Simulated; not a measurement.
**Charge transition levels of the O interstitial in AlP, term by term**

These are results of an electronic-structure code, DFT PBE, scalar-relativistic, plane waves, PAW, not measurements. Run with 420 eV cutoff, 2×2×2 k-mesh, shifted by half a step, Gaussian smearing of 0.01 eV, collinear spin in charge -1 alone.

Host crystal, relaxed:

```xyz
4
Lattice="3.8876 0.0000 0.0000 -1.9438 3.3668 0.0000 0.0000 0.0000 6.3808" Properties=species:S:1:pos:R:3 pbc="T T T"
Al    0.0000    2.2445    0.0003
Al    1.9438    1.1223    3.1907
P     0.0000    2.2445    2.3925
P     1.9438    1.1223    5.5829
```

The O interstitial was set at (0.000, 0.000, 0.179) of the host cell, in a supercell of 36 sites (752 Å³), relaxed at fixed cell in each charge q, from a start with the atoms near it displaced at random. In charges 0, -2, -1 some atom moved by up to 0.7 Å, so the relaxed defect can differ in kind from the start: near the site, 3 Al at 2.52 Å, 3 P at 2.57 Å, 3 P at 2.96 Å became 3 Al at 1.82 Å (charge 0); 3 Al at 1.85 Å (charge -2); 2 Al at 1.83 Å, 1 Al at 1.84 Å (charge -1). The host's Kohn–Sham gap is 1.96 eV and its static dielectric constant 10.5 (mean). For each charge: the supercell's free energy over the neutral one with q electrons exchanged at the valence band top, F(q) − F(0) + qE_v; the image-charge term; and the term that aligns the potential far from the defect with the host's.

| q | F(q) − F(0) + qE_v (eV) | image charge (eV) | alignment (eV) |
| --- | --- | --- | --- |
| 0 | 0.000 | 0.000 | 0.000 |
| -1 | 0.046 | 0.216 | -0.057 |
| -2 | 0.184 | 0.862 | -0.167 |

**Question.** Add the terms and find the levels between neighbouring charges, ε(q/q′) = [A(q′) − A(q)]/(q − q′), with and without the two corrections.

**Answer.** A(q): 0.000 eV for 0, 0.205 eV for -1, 0.880 eV for -2.
| level | corrected (eV over E_v) | uncorrected (eV) |
| --- | --- | --- |
| (0/-1) | 0.21 | 0.05 |
| (-1/-2) | 0.67 | 0.14 |

As a check, a point charge in a simple cubic cell of this volume has q²αe²/(2εL) = 0.214 q² eV (e² = 14.40 eV Å, α = 2.837, L = 9.09 Å); the shape of the real cell and the anisotropy of ε can change it somewhat. The term grows as q², so it pushes donor levels down and acceptor levels up.

**Question.** Which of these charges is lowest with the Fermi level at the valence band top, at mid-gap and at the conduction band bottom?

**Answer.** The line A(q) + qE_F that lies lowest gives the charge: 0 at E_F = 0.00 eV, -2 at E_F = 0.98 eV, -2 at E_F = 1.96 eV. In charge 0, -1 the cell has partly filled levels, from a carrier spread over the host's bands, a defect level that the small cell broadens into a band, or a degenerate defect level, so the levels beside it are doubtful. Charges beyond those computed could lie lower near the band edges.

**Question.** The neutral defect forms at 0.12 eV with atoms taken from and returned to the elements. What are the formation energies at those three Fermi levels, and what share of sites would hold the defect at 1200 K with E_F at mid-gap, if the host still stood at that temperature?

**Answer.** E_f = E_f(0) + A(q) + qE_F = 0.12, -0.97, -2.93 eV. With E_f this low the dilute formula fails: the defect would form in large numbers and pin the Fermi level, or these chemical potentials lie outside the host's range of stability. This is the O-rich limit; a poorer supply of O, or a competing compound of it, raises E_f. The small cell and the narrow Kohn–Sham gap leave errors of tenths of an eV or more.

This wurtzite form isn't the usual stable structure of the compound.

Cost: 7 of the runs behind this took 1.9 s to 3.3 min of wall time each (median 39 s), on 1 to 4 threads of AMD EPYC 7R43 (Zen 3) or Arm Neoverse V2 (where recorded). For example: PBE single point (36 atoms), 12 s on 4 threads; PBE relaxation (3 runs, 37 atoms), 76 s to 3.3 min each on 4 threads. Launch command of the longest: `dft run input.yaml --threads 4 --pin off --max-ram 10240MiB --backend cpu --events-out ev --progress --plain --runs-dir out`. This isn't a like-for-like benchmark. Some machines were shared with other jobs. The program was a development build.
